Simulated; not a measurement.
# SrCrO3: magnetic order and moments, part 2 of 4

The task, for SrCrO3: find which magnetic order is lowest.

DFT PBE, scalar-relativistic, plane waves, PAW for the base; runs at other levels say so in their headings and inputs. Steps at another level of theory say so in their titles or inputs.

**4. Magnetic start with U = 7 eV: antiferromagnetic, doubled cell, propagation vector (0, 1/2, 1/2)**

input.yaml reads:

```yaml
crystal:
  lattice:
    - [3.893204, 0.0, 0.0]
    - [0.0, 3.893204, 3.893204]
    - [0.0, 0.0, 7.786408]
  atoms:
    - { symbol: Sr, position: [0.5, 0.5, 0.0] }
    - { symbol: Cr, position: [0.0, 0.0, 0.0], spin: 3.0 }
    - { symbol: O, position: [0.5, 0.0, 0.0] }
    - { symbol: O, position: [0.0, 0.5, 0.75] }
    - { symbol: O, position: [0.0, 0.0, 0.25] }
    - { symbol: Sr, position: [0.5, 0.5, 0.5] }
    - { symbol: Cr, position: [0.0, 0.0, 0.5], spin: -3.0 }
    - { symbol: O, position: [0.5, 0.0, 0.5] }
    - { symbol: O, position: [0.0, 0.5, 0.25] }
    - { symbol: O, position: [0.0, 0.0, 0.75] }
basis:
  ecutwfc: 420
kpoints:
  mp_grid: { grid: [10, 10, 5] }
hamiltonian:
  xc: pbe
  hubbard: { sites: [{ species: Cr, l: d, u_eff: 7.0 }] }
scf:
  occupations: { method: gaussian, width: 0.05 }
output:
  forces: true
  stress: true
  eigenvalues: true
  populations: true
magnetization:
  spin_polarized: true
```

Started as:

```bash
$ dft run input.yaml --threads 1 --pin off --max-ram 2560MiB --backend cpu --events-out ev --progress --plain --runs-dir out
```

The program printed:

```text
Warning: RAYON_NUM_THREADS=1 ignored (pool sized by the plan → 1); use --threads N
Sr: projections on atomic orbitals take those of the free atom [Ar 3d10] 4s2 4p6 5s2, of charge +0.00 (hamiltonian.pseudopotentials.projection_atoms); the dataset's partial waves leave at most 2.8e-6 of an orbital's norm unspanned inside its sphere
Cr: projections on atomic orbitals take those of the free atom [Ne] 3s2 3p6 3d5 4s1, of charge +0.00 (hamiltonian.pseudopotentials.projection_atoms); the dataset's partial waves leave at most 7.0e-7 of an orbital's norm unspanned inside its sphere
O: projections on atomic orbitals take those of the free atom [He] 2s2 2p4, of charge +0.00 (hamiltonian.pseudopotentials.projection_atoms); the dataset's partial waves leave at most 1.9e-8 of an orbital's norm unspanned inside its sphere
Engine: dft, aarch64-unknown-linux-gnu
Pseudopotentials: kind: paw
Pseudopotential: Sr, paw, valence charge 10, recommended cutoff 420 eV (normal), Sr.paw
Pseudopotential: Cr, paw, valence charge 14, recommended cutoff 420 eV (normal), Cr.paw
Pseudopotential: O, paw, valence charge 6, recommended cutoff 420 eV (normal), O.paw
Functional definition: PBE
  parameter kappa = 0.804
  parameter beta = 0.06672455060314922
  exchange = pbe_x(kappa = kappa, mu = beta*pi^2/3)
  correlation = pbe_c(beta = beta)
Crystal: 10 atoms, lattice volume = 118.019 Å³
Basis set: ecut = 420 eV, 2321 PW (Γ), exchange–correlation on 54×80×108 points (8 copies of the dense FFT grid, shifted against one another)
Bands: 55, of which v1, the nominal top of the filled ones, is band 42 counted from 1 (41 counted from 0)
Symmetry: 16 space group operations
Space group: P4/mmm (ITA 123), of the structure as read, at distance tolerance 4.9e-5 Å
Magnetic group: BNS 123.349 (UNI 1009), of the structure as read, at distance tolerance 4.9e-5 Å
k-points: 72 of 500
Non-local potential: Sr, projectors of the file, l = 0: 3, l = 1: 2, l = 2: 2
Non-local potential: Cr, projectors of the file, l = 0: 3, l = 1: 2, l = 2: 3, l = 3: 1
Non-local potential: O, projectors of the file, l = 0: 2, l = 1: 2, l = 2: 1
PAW form: soft (Blöchl's): semilocal exchange-correlation on the pseudo side does not see the compensation charge
PAW one-centre angular grid: Sr, 110 points (default); XC on 64 Gauss nodes
PAW one-centre angular grid: Cr, 590 points (default); XC on 64 Gauss nodes
PAW one-centre angular grid: O, 110 points (default); XC on 64 Gauss nodes
Initial density: superposition of atomic densities (chi_scale 0.1, normalization cell, long waves kept (reshape's long-wave potential 0.00 eV rms))
Starting moments: Σ|m| = 6 μB on 2 of 10 sites
Starting magnetic order: antiferromagnet; a translation exchanges its spin sublattices: spin-degenerate at every k-point
Initial wavefunctions: pseudopotential atomic-orbital guess
Functional: x = pbe(κ = 0.804, μ = 0.2195149727645171), c = pbe(β = 0.06672455060314922)
SCF iter   1: F=—  HF=-17245.510750 eV  |F-HF|=—  |Δ(HF+E_count)|=         —  Δρ=5.55e-2 (↑5.55e-2 ↓5.55e-2)  dr2=1.22e1  dr2_m=1.28e0  M=0.000 μB ∫|m|=5.886 μB  β_m=0.30  ethr=3.10e-3  ⟨swp⟩=7.5  Hψ=18021  notcnv=0  defer=68
preconditioner: auto → Kerker (q_TF=auto, 2.578 Å⁻¹)  [metal: Δε(μ)=0.012 eV  Ē_g=13.429 eV  σ=0.050 eV  W_gap=0.14  n_scr=38 (ndim 8)  ℏωp=27.3 eV  f_vac=0.000  D(μ)=7.45/eV (n_scr^D=68)]
spin=Collinear: Kerker preconditioning applied to the charge; magnetization (m = ρ↑ − ρ↓) channel mixes plain (no charge-response kernel on spin).
SCF iter   2: F=—  HF=-17245.440966 eV  |F-HF|=—  |Δ(HF+E_count)|=   6.98e-2  Δρ=3.20e-2 (↑3.20e-2 ↓3.20e-2)  dr2=4.67e0  dr2_m=4.05e-1  M=0.000 μB ∫|m|=6.238 μB  β_m=0.30  ethr=3.10e-3  ⟨swp⟩=2.8  Hψ=7859  notcnv=0  defer=499
SCF iter   3: F=—  HF=-17245.359312 eV  |F-HF|=—  |Δ(HF+E_count)|=   8.17e-2  Δρ=2.22e-2 (↑2.22e-2 ↓2.22e-2)  dr2=1.42e0  dr2_m=1.62e-1  M=0.000 μB ∫|m|=6.625 μB  β_m=1.00  ethr=3.10e-3  ⟨swp⟩=3.0  Hψ=6339  notcnv=0  defer=491
SCF iter   4: F=—  HF=-17245.840319 eV  |F-HF|=—  |Δ(HF+E_count)|=   4.81e-1  Δρ=2.40e-2 (↑2.40e-2 ↓2.40e-2)  dr2=2.57e0  dr2_m=2.14e-1  M=0.000 μB ∫|m|=6.513 μB  β_m=0.30  ethr=1.69e-3  ⟨swp⟩=3.0  Hψ=7544  notcnv=0  defer=463
SCF iter   5: F=—  HF=-17245.728963 eV  |F-HF|=—  |Δ(HF+E_count)|=   1.11e-1  Δρ=1.28e-2 (↑1.28e-2 ↓1.28e-2)  dr2=6.54e-1  dr2_m=4.95e-2  M=0.000 μB ∫|m|=6.639 μB  β_m=0.30  ethr=1.69e-3  ⟨swp⟩=2.5  Hψ=5329  notcnv=0  defer=458
SCF iter   6: F=—  HF=-17245.924994 eV  |F-HF|=—  |Δ(HF+E_count)|=   1.96e-1  Δρ=1.79e-2 (↑1.79e-2 ↓1.79e-2)  dr2=1.24e0  dr2_m=9.14e-2  M=0.000 μB ∫|m|=6.598 μB  β_m=1.00  ethr=7.78e-4  ⟨swp⟩=2.8  Hψ=5705  notcnv=0  defer=448
SCF iter   7: F=—  HF=-17246.070916 eV  |F-HF|=—  |Δ(HF+E_count)|=   1.46e-1  Δρ=1.55e-2 (↑1.55e-2 ↓1.55e-2)  dr2=1.18e0  dr2_m=2.03e-2  M=0.000 μB ∫|m|=6.596 μB  β_m=1.00  ethr=7.78e-4  ⟨swp⟩=2.4  Hψ=4953  notcnv=0  defer=414
SCF iter   8: F=—  HF=-17246.055414 eV  |F-HF|=—  |Δ(HF+E_count)|=   1.55e-2  Δρ=8.24e-3 (↑8.24e-3 ↓8.24e-3)  dr2=4.88e-2  dr2_m=5.79e-2  M=0.000 μB ∫|m|=6.548 μB  β_m=0.30  ethr=7.78e-4  ⟨swp⟩=2.9  Hψ=5855  notcnv=0  defer=413
SCF iter   9: F=—  HF=-17246.126024 eV  |F-HF|=—  |Δ(HF+E_count)|=   7.06e-2  Δρ=4.77e-3 (↑4.77e-3 ↓4.77e-3)  dr2=5.49e-2  dr2_m=1.29e-2  M=0.000 μB ∫|m|=6.471 μB  β_m=1.00  ethr=5.81e-5  ⟨swp⟩=2.3  Hψ=6042  notcnv=0  defer=415
SCF iter  10: F=—  HF=-17246.175872 eV  |F-HF|=—  |Δ(HF+E_count)|=   4.98e-2  Δρ=2.80e-3 (↑2.80e-3 ↓2.80e-3)  dr2=3.13e-3  dr2_m=7.55e-3  M=0.000 μB ∫|m|=6.537 μB  β_m=0.30  ethr=5.81e-5  ⟨swp⟩=2.2  Hψ=4882  notcnv=0  defer=406
SCF iter  11: F=—  HF=-17246.205035 eV  |F-HF|=—  |Δ(HF+E_count)|=   2.92e-2  Δρ=2.54e-3 (↑2.54e-3 ↓2.54e-3)  dr2=4.64e-3  dr2_m=5.83e-3  M=0.000 μB ∫|m|=6.529 μB  β_m=0.30  ethr=3.73e-6  ⟨swp⟩=1.9  Hψ=4827  notcnv=0  defer=406
Mixer restart at iter 11: flushing history
spin-set hold released at iteration 11 (site moments contracting): the magnetisation degrees of freedom join the quasi-Newton model from the next iteration; the mixer history was flushed
SCF iter  12: F=—  HF=-17246.224002 eV  |F-HF|=—  |Δ(HF+E_count)|=   1.90e-2  Δρ=1.72e-3 (↑1.72e-3 ↓1.72e-3)  dr2=1.50e-3  dr2_m=2.39e-3  M=0.000 μB ∫|m|=6.504 μB  β_m=0.65  ethr=3.73e-6  ⟨swp⟩=1.9  Hψ=5097  notcnv=0  defer=406
SCF iter  13: F=—  HF=-17246.255400 eV  |F-HF|=—  |Δ(HF+E_count)|=   3.14e-2  Δρ=4.05e-3 (↑4.05e-3 ↓4.05e-3)  dr2=5.62e-2  dr2_m=6.28e-3  M=0.000 μB ∫|m|=6.531 μB  β_m=0.43  ethr=1.79e-6  ⟨swp⟩=2.8  Hψ=6405  notcnv=0  defer=405  recentre
SCF iter  14: F=—  HF=-17246.256513 eV  |F-HF|=—  |Δ(HF+E_count)|=   1.11e-3  Δρ=8.11e-4 (↑8.11e-4 ↓8.11e-4)  dr2=2.41e-4  dr2_m=5.25e-4  M=0.000 μB ∫|m|=6.473 μB  β_m=0.72  ethr=1.79e-6  ⟨swp⟩=2.3  Hψ=6643  notcnv=0  defer=395
SCF iter  15: F=—  HF=-17246.262003 eV  |F-HF|=—  |Δ(HF+E_count)|=   5.49e-3  Δρ=3.96e-4 (↑3.96e-4 ↓3.96e-4)  dr2=3.14e-4  dr2_m=9.36e-5  M=0.000 μB ∫|m|=6.438 μB  β_m=0.63  ethr=2.87e-7  ⟨swp⟩=2.6  Hψ=7269  notcnv=0  defer=391
SCF iter  16: F=—  HF=-17246.261978 eV  |F-HF|=—  |Δ(HF+E_count)|=   2.51e-5  Δρ=1.22e-4 (↑1.22e-4 ↓1.22e-4)  dr2=1.09e-5  dr2_m=1.15e-5  M=0.000 μB ∫|m|=6.439 μB  β_m=0.82  ethr=2.87e-7  ⟨swp⟩=2.0  Hψ=6268  notcnv=0  defer=391
SCF iter  17: F=—  HF=-17246.261995 eV  |F-HF|=—  |Δ(HF+E_count)|=   1.76e-5  Δρ=8.17e-5 (↑8.17e-5 ↓8.17e-5)  dr2=1.13e-5  dr2_m=4.54e-6  M=0.000 μB ∫|m|=6.433 μB  β_m=0.91  ethr=1.30e-8  ⟨swp⟩=2.0  Hψ=6547  notcnv=0  defer=391
SCF iter  18: F=—  HF=-17246.261997 eV  |F-HF|=—  |Δ(HF+E_count)|=   1.65e-6  Δρ=4.15e-5 (↑4.15e-5 ↓4.15e-5)  dr2=4.72e-6  dr2_m=1.01e-6  M=0.000 μB ∫|m|=6.431 μB  β_m=0.95  ethr=1.30e-8  ⟨swp⟩=2.4  Hψ=5368  notcnv=0  defer=391
SCF iter  19: F=—  HF=-17246.261997 eV  |F-HF|=—  |Δ(HF+E_count)|=   5.93e-8  Δρ=1.62e-5 (↑1.62e-5 ↓1.62e-5)  dr2=9.41e-7  dr2_m=1.05e-7  M=0.000 μB ∫|m|=6.430 μB  β_m=0.88  ethr=5.62e-9  ⟨swp⟩=2.2  Hψ=4853  notcnv=0  defer=391
SCF iter  20: F=-17246.261997 eV  HF=-17246.261997 eV  |F-HF|=7.70e-8  |Δ(HF+E_count)|=   5.43e-8  Δρ=4.44e-6 (↑4.44e-6 ↓4.44e-6)  dr2=8.82e-8  dr2_m=6.11e-9  M=0.000 μB ∫|m|=6.430 μB  ethr=1.19e-10  ⟨swp⟩=11.4  Hψ=18003  notcnv=0
SCF 1 converged in 20 iterations: F = -17246.261997 eV  dr2 = 8.82e-8
Symmetry: 4 space group operations
k-points: 156 of 500
Initial density: read from a saved state, or passed on in memory by an earlier SCF of this step, an earlier step, the calling program or the single point that the run made first
Starting moments: Σ|m| = 6 μB on 2 of 10 sites; this step starts from the density that it was given
Initial wavefunctions: those read from a saved state, or passed on in memory by an earlier step or the calling program
the translation (0, 0, 0.5) carries every atom to within crystal.symmetry.tolerance of an atom of its element with the starting moment reversed, but both spin channels are solved: the run starts from a saved state that isn't shown to keep it, or this solve from the single point that its walk made first
iter 1 solved again at ethr=1.05e-10 eV; its pass at ethr=1.19e-6 eV (dr2=8.82e-8 eV) is discarded
SCF iter   1: F=—  HF=-17246.261997 eV  |F-HF|=—  |Δ(HF+E_count)|=         —  Δρ=4.44e-6 (↑4.44e-6 ↓4.44e-6)  dr2=8.82e-8  dr2_m=6.12e-9  M=-0.000 μB ∫|m|=6.430 μB  ethr=1.05e-10  ⟨swp⟩=1.0  Hψ=67064  notcnv=0
preconditioner: auto → Kerker (q_TF=auto, 2.578 Å⁻¹)  [metal: Δε(μ)=0.003 eV  Ē_g=13.382 eV  σ=0.050 eV  W_gap=0.03  n_scr=38 (ndim 8)  ℏωp=27.3 eV  f_vac=0.000  D(μ)=11.85/eV (n_scr^D=160)]
spin=Collinear: Kerker preconditioning applied to the charge; magnetization (m = ρ↑ − ρ↓) channel mixes plain (no charge-response kernel on spin).
SCF iter   2: F=—  HF=-17246.261998 eV  |F-HF|=—  |Δ(HF+E_count)|=   8.17e-7  Δρ=5.07e-5 (↑5.07e-5 ↓5.07e-5)  dr2=1.16e-5  dr2_m=6.24e-7  M=-0.000 μB ∫|m|=6.431 μB  β_m=0.30  ethr=1.05e-10  ⟨swp⟩=1.2  Hψ=58608  notcnv=0
SCF iter   3: F=—  HF=-17246.261997 eV  |F-HF|=—  |Δ(HF+E_count)|=   5.33e-7  Δρ=3.30e-5 (↑3.30e-5 ↓3.30e-5)  dr2=3.97e-6  dr2_m=2.38e-7  M=-0.000 μB ∫|m|=6.430 μB  β_m=0.24  ethr=1.05e-10  ⟨swp⟩=1.0  Hψ=51366  notcnv=0
SCF iter   4: F=-17246.261997 eV  HF=-17246.261997 eV  |F-HF|=1.65e-8  |Δ(HF+E_count)|=   2.83e-7  Δρ=2.19e-6 (↑2.19e-6 ↓2.19e-6)  dr2=2.51e-8  dr2_m=1.88e-10  M=0.000 μB ∫|m|=6.430 μB  ethr=1.05e-10  ⟨swp⟩=1.0  Hψ=44326  notcnv=0
SCF 2 converged in 4 iterations: F = -17246.261997 eV  dr2 = 2.51e-8
SCF converged after 20 iterations
Magnetization: 0.0000 μB (42.0000 up, 42.0000 down)
Absolute magnetization: 6.4291 μB (∫|ρ↑−ρ↓|, with the PAW one-centre terms)
Spin contamination: 3.0664 ħ² per cell (⟨S²⟩ above its minimum at these occupations)
Per-site moments (μB) at R_I (Å): [(-1.4862336554055493e-16, 1.135575766438819), (2.3375293793474192, 0.802973325), (-0.21180935029524853, 0.802973325), (3.784807525678391e-17, 0.802973325), (5.356863190835058e-16, 0.802973325), (-7.848120245313676e-17, 1.1355757664388189), (-2.3375293793474192, 0.8029733249999997), (0.2118093502952485, 0.802973325), (-2.2103395880111093e-17, 0.802973325), (-4.2003272195369607e-16, 0.8029733249999997)]
Free energy (F): -17246.261997 eV
Harris-Foulkes:  -17246.261997 eV  (|F-HF|=7.70e-8)
Internal energy: -17246.247181 eV  (E = F + TS)
E sigma→0 (E₀):  -17246.254589 eV
Entropy (-TS):   -0.014816 eV (-1.482 meV/atom)
Fermi energy:    9.622181 eV
--- Per-component energies (eV) ---
  E_band       = -577.954716
  E_kinetic    = 2222.213543
  E_local      = -6460.351413  (includes V_loc(G=0)·N_el)
  E_nonlocal   = 849.633891
  E_hartree    = 2417.858291
  E_xc         = -1069.920884
  E_vxc        = -1246.864446  (∫ρ·V_xc dr)
  E_hubbard    = 8.246325  (on-site DFT+U / exact-exchange correction)
  E_vhub       = -13.276067  (the Hubbard potential's part of the band-sum identity)
  E_paw        = -8723.928378  (= ΣΔE_a)
  E_vpaw       = -765.040111  (= ΣTr[D̂ρ^β])
  E_aug_tail   = 0.015957  (compensation charges beyond the density's cutoff)
  E_ewald      = -6490.014512
  E_smearing   = -0.014816  (= −TS)
  E_closure    = -0.000000  (closes the sum)
  Σ components = -17246.261997   (vs F -17246.261997, Δ=0.00e0)
--- Forces (eV/Å), atoms counted from 1 ---
  atom   1  Sr    -0.00000000     0.00000000    -0.00000000
  atom   2  Cr     0.00000000     0.00000000    -0.00000000
  atom   3  O      0.00000000    -0.00000000     0.00000000
  atom   4  O      0.00000000    -0.00000000    -0.00000000
  atom   5  O      0.00000000     0.00000000    -0.00000000
  atom   6  Sr    -0.00000000     0.00000000    -0.00000000
  atom   7  Cr     0.00000000     0.00000000     0.00000000
  atom   8  O     -0.00000000     0.00000000     0.00000000
  atom   9  O      0.00000000     0.00000000    -0.00000000
  atom  10  O     -0.00000000     0.00000000     0.00000000
  max |Σ_I F_I| component: 3.63e-29 eV/Å
--- Stress (GPa, compression-positive) ---
        4.578134       0.000000       0.000000
        0.000000       6.403735       0.000000
        0.000000       0.000000       6.403735
  P = ⅓ Tr σ = 5.7952 GPa (57.952 kbar)
--- Band table (eV; the first three rows and the last of 144) ---
  k-point 0 ↑: bands = ["-62.8843", "-59.9206", "-34.1983", "-34.1955", "-34.1955", "-31.3008", "-31.2988", "-31.2988", "-22.7213", "-22.6805", "-7.8356", "-7.0391", "-6.9215", "-6.9215", "-6.4221", "-6.3035", "-4.7244", "-4.7244", "-4.7127", "-4.5981", "-4.3696", "-4.3696", "4.0333", "4.9331", "4.9331", "5.0210", "6.0700", "6.4789", "6.5158", "6.5158", "7.3883", "8.0461", "8.1099", "8.1099", "8.6643", "8.6643", "8.7340", "8.7340", "8.7989", "9.4345", "9.4345", "9.4399", "9.7969", "12.5796", "13.0662", "14.7854", "15.2791", "15.2791", "15.3203", "15.4623", "15.5150", "16.2055", "17.1453", "17.9068", "18.1665"]
  k-point 1 ↑: bands = ["-62.8844", "-59.9207", "-34.1983", "-34.1955", "-34.1954", "-31.3008", "-31.2989", "-31.2988", "-22.7168", "-22.6834", "-7.8342", "-7.3499", "-6.8678", "-6.6529", "-6.4200", "-6.3723", "-4.7032", "-4.6766", "-4.6330", "-4.6103", "-4.3936", "-4.3733", "4.1616", "4.9507", "4.9709", "5.1901", "6.1114", "6.3241", "6.5104", "6.5384", "7.2567", "7.7050", "8.0584", "8.1355", "8.4290", "8.6560", "8.6711", "8.7999", "9.0805", "9.1429", "9.2514", "9.4512", "9.6486", "12.6610", "13.4279", "14.8206", "15.2711", "15.3062", "15.3257", "15.7819", "15.8374", "16.6441", "16.8583", "17.9104", "18.2149"]
  k-point 2 ↑: bands = ["-62.8846", "-59.9208", "-34.1983", "-34.1955", "-34.1952", "-31.3008", "-31.2989", "-31.2986", "-22.7087", "-22.6889", "-7.8055", "-7.6157", "-6.7260", "-6.5366", "-6.5094", "-6.3902", "-4.6784", "-4.6397", "-4.5701", "-4.4719", "-4.4638", "-4.3886", "4.3982", "4.9803", "5.0332", "5.5924", "5.9500", "6.1921", "6.5645", "6.6095", "7.0104", "7.2734", "7.8777", "8.2033", "8.2082", "8.3090", "8.6487", "8.8883", "8.9585", "9.0850", "9.2620", "9.3203", "9.4733", "12.7727", "14.1179", "14.8603", "15.2575", "15.3174", "15.3494", "16.2023", "16.5761", "16.7271", "17.3696", "17.5682", "17.9710"]
  k-point 71 ↓: bands = ["-62.8835", "-59.9201", "-34.2077", "-34.1949", "-34.1949", "-31.3150", "-31.2981", "-31.2981", "-22.6807", "-22.6807", "-7.2314", "-6.9668", "-6.9195", "-6.9195", "-6.8248", "-6.8135", "-4.6102", "-4.6073", "-4.4435", "-4.3749", "-4.3597", "-4.3597", "3.7873", "3.7873", "4.5562", "4.9217", "4.9525", "5.9446", "6.1530", "6.6881", "6.6881", "7.5561", "7.5561", "7.6217", "8.3223", "8.3223", "8.3738", "8.3887", "9.4722", "9.4722", "9.6192", "9.7458", "9.7458", "13.4684", "14.3624", "15.8022", "15.8800", "15.8800", "16.7795", "17.4233", "17.9136", "17.9480", "18.2827", "18.2827", "19.5104"]
Occupation matrices written to <dir>
--- Löwdin populations: 10 sites ---
  site symbol       q [e]    m [muB]
     0     Sr      8.2752    -0.0000
     1     Cr     12.6684     2.7995
     2      O      6.8614    -0.2500
     3      O      6.9116    -0.0000
     4      O      6.9116    -0.0000
     5     Sr      8.2752    -0.0000
     6     Cr     12.6684    -2.7995
     7      O      6.8614     0.2500
     8      O      6.9116    -0.0000
     9      O      6.9116    -0.0000
  spilling = 0.008850 (of n_electrons = 84.000000)
```

It took 3.4 min on 1 thread of Arm Neoverse V1, shared host; peak memory 1.7 GiB.

Result: -1724.6255 eV/atom at zero smearing, pressure 5.80 GPa and no gap on the mesh. Site moments in spheres: Cr +2.34, O -0.21, Cr -2.34, O +0.21 μB; cell moment 0.00 μB. The log warns that the count of filled bands differs between k-points.

**5. Which state is lowest with U = 7 eV**

All runs keep the base geometry. A propagation vector, in units of the reciprocal vectors, doubles the cell. Energies are extrapolated to zero smearing. Site moments are spin moments in atom-centred spheres that scale with the neighbour distance.

| start | ends | energy above the lowest (meV/atom) | site moments (μB) | gap on the mesh (eV) | pressure (GPa) | CPU time |
| --- | --- | --- | --- | --- | --- | --- |
| ferromagnetic | ferromagnetic | 0.00 | Cr +2.33, O -0.27 (×3) | metal | 5.8 | 3.8 min |
| antiferromagnetic, doubled cell, propagation vector (0, 1/2, 1/2) | antiferromagnetic | 9.49 | Cr +2.34, O -0.21, Cr -2.34, O +0.21 | metal | 5.8 | 3.5 min |

**6. Magnetic start with r2SCAN: no spin polarisation**

input.yaml reads:

```yaml
crystal:
  lattice:
    - [3.893204, 0.0, 0.0]
    - [0.0, 3.893204, 0.0]
    - [0.0, 0.0, 3.893204]
  atoms:
    - { symbol: Sr, position: [0.5, 0.5, 0.5] }
    - { symbol: Cr, position: [0.0, 0.0, 0.0] }
    - { symbol: O, position: [0.5, 0.0, 0.0] }
    - { symbol: O, position: [0.0, 0.5, 0.0] }
    - { symbol: O, position: [0.0, 0.0, 0.5] }
basis:
  ecutwfc: 500
kpoints:
  mp_grid: { grid: [10, 10, 10] }
hamiltonian:
  xc: r2scan
scf:
  occupations: { method: gaussian, width: 0.1 }
  lower_state_search: "off"
output:
  forces: true
  stress: true
  eigenvalues: true
```

Started as:

```bash
$ dft run input.yaml --threads 1 --pin off --max-ram 2560MiB --backend cpu --events-out ev --progress --plain --runs-dir out
```

The program printed, cut to the lines that bear on the results:

```text
Warning: RAYON_NUM_THREADS=1 ignored (pool sized by the plan → 1); use --threads N
[...]
Pseudopotentials: kind: paw
Pseudopotential: Sr, paw, valence charge 10, recommended cutoff 500 eV (meta_gga), Sr.paw
Pseudopotential: Cr, paw, valence charge 14, recommended cutoff 500 eV (meta_gga), Cr.paw
Pseudopotential: O, paw, valence charge 6, recommended cutoff 500 eV (meta_gga), O.paw
Functional definition: r2SCAN
[...]
Crystal: 5 atoms, lattice volume = 59.009 Å³
[...]
  atom   2  Cr    -0.00000000     0.00000000    -0.00000000
  atom   3  O      0.00000000    -0.00000000     0.00000000
  atom   4  O      0.00000000     0.00000000     0.00000000
  atom   5  O      0.00000000     0.00000000     0.00000000
[...]
--- Stress (GPa, compression-positive) ---
      -14.468498      -0.000000       0.000000
        0.000000     -14.468498       0.000000
        0.000000       0.000000     -14.468498
  P = ⅓ Tr σ = -14.4685 GPa (-144.685 kbar)
--- Band table (eV; the first three rows and the last of 56) ---
[... band rows left out ...]
[...]
```

It took 15 s on 1 thread of Arm Neoverse V1, shared host; peak memory 0.49 GiB.

This run gives -1729.6416 eV/atom at zero smearing, pressure -14.47 GPa and no gap on the mesh.

[end of part 2 of 4]
